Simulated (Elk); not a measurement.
**Bands of Sm**

```
Sm
1.0
    -1.81730    1.81730    2.56099
     1.81730   -1.81730    2.56099
     1.81730    1.81730   -2.56099
Sm
1
Direct
  0.00000 0.00000 0.00000
```

Conventional cell: a = 3.635 Å, b = 3.635 Å, c = 5.122 Å, α = 90.00°, β = 90.00°, γ = 90.00°. Around Sm (atom 1) lie 12 Sm at 3.63 Å.

The cell is the one relaxed in the Materials Project (mp-21377), not relaxed further here; entries there can be hypothetical.

Where the f shell is localised, expect the real compound to differ from this run without U.

Runs of this kind can end on a higher state of the open shell or of the magnetic order, so this needn't be the ground state of the method.

Spin–orbit coupling is left out, though it moves levels of the heavy atoms by tenths of an eV or more.

Level of theory: DFT, PBE, all-electron APW+lo, Dirac cores, scalar-relativistic bands in Elk 11.2.3 with local patches.

Numerical set-up: a Γ-centred 13×13×13 k mesh, Fermi–Dirac smearing of 0.0544 eV, R·Kmax = 8 on the mean sphere radius, lmax = 10, spin-polarised from start moments Sm up, ending with a cell moment of 6.77 μB; no run of a second program bears this one out, and levels, gaps and moments can depend on Elk's basis and start.

Points in fractions of the reciprocal vectors of this cell: Γ (0, 0, 0), X (0, 0, 0.5), P (0.25, 0.25, 0.25), N (0, 0.5, 0), M (0.5, 0.5, -0.5), S (0.376, 0.624, -0.376), S0 (-0.376, 0.376, 0.376). The path joins them by straight lines in the order Γ–X–P–N–Γ–M–S–S0–Γ; legs that retrace an earlier one aren't tabulated. Energies are in eV from the Fermi level.

(1) Metal or insulator at this level of theory?

(2) Tabulate bands 10 to 15 of the spin-up channel, counted from the lowest band of the run, along the path.

## Answers

(1) No gap opens: metallic or semimetallic.

(2) 
```
k (1/Å)  point  band 10  band 11  band 12  band 13  band 14  band 15
   0.00      Γ    -0.21    -0.18    -0.17     1.79     1.79     1.82
   0.20           -0.24    -0.19    -0.18     1.54     1.98     2.01
   0.41           -0.26    -0.20    -0.16     0.99     2.53     2.55
   0.61           -0.31    -0.17    -0.13     0.49     2.07     3.39
   0.81           -0.28    -0.13    -0.09     0.21     1.92     4.50
   1.02           -0.20    -0.10    -0.07     0.10     2.62     5.80
   1.22      X    -0.17    -0.09    -0.05     0.07     3.15     6.26
   1.43           -0.18    -0.08    -0.04     0.07     2.63     5.31
   1.63           -0.20    -0.02     0.06     0.08     1.61     3.80
   1.84      P    -0.26     0.04     0.06     0.62     0.63     3.06
   2.05           -0.20     0.03     0.09     0.29     0.79     3.22
   2.27           -0.11    -0.03     0.03     0.35     1.21     2.71
   2.48           -0.07    -0.06    -0.01     0.97     1.63     1.92
   2.70      N    -0.07    -0.07    -0.02     1.57     1.57     1.60
   2.91           -0.13    -0.10    -0.05     1.26     1.70     1.74
   3.12           -0.20    -0.16    -0.12     1.00     2.00     2.04
   3.34           -0.22    -0.20    -0.17     1.20     2.17     2.20
   3.55           -0.23    -0.19    -0.18     1.59     1.95     1.97
   3.76      Γ    -0.21    -0.18    -0.17     1.79     1.79     1.82
   3.96           -0.24    -0.19    -0.18     1.56     1.98     1.98
   4.17           -0.29    -0.18    -0.16     1.01     2.53     2.53
   4.37           -0.34    -0.14    -0.12     0.50     2.09     3.37
   4.58           -0.31    -0.11    -0.08     0.21     1.94     4.49
   4.78           -0.22    -0.08    -0.06     0.10     2.66     5.81
   4.99      M    -0.20    -0.07    -0.05     0.07     3.19     6.26
   5.13           -0.20    -0.07    -0.04     0.07     2.92     5.78
   5.27           -0.21    -0.06    -0.02     0.07     2.33     4.93
   5.42      S    -0.22    -0.05     0.03     0.06     1.71     4.15
   5.67           -0.12    -0.03     0.02     0.21     1.27     3.05
   5.92           -0.07    -0.05    -0.02     0.86     1.61     1.99
   6.17           -0.07    -0.07    -0.02     1.57     1.57     1.60
   6.42           -0.07    -0.05    -0.02     0.86     1.61     1.99
   6.67           -0.12    -0.03     0.02     0.21     1.27     3.05
   6.92     S0    -0.22    -0.05     0.03     0.06     1.71     4.15
   7.14           -0.27    -0.03     0.03     0.28     0.99     3.27
   7.35           -0.34    -0.06    -0.05     0.71     0.88     2.86
   7.57           -0.30    -0.14    -0.11     0.80     1.64     2.92
   7.79           -0.25    -0.20    -0.16     1.12     2.13     2.43
   8.00           -0.24    -0.19    -0.18     1.56     1.96     2.00
   8.22      Γ    -0.21    -0.18    -0.17     1.79     1.79     1.82
```

The Elk run behind this took 6 min of wall time on one thread (processor not recorded).
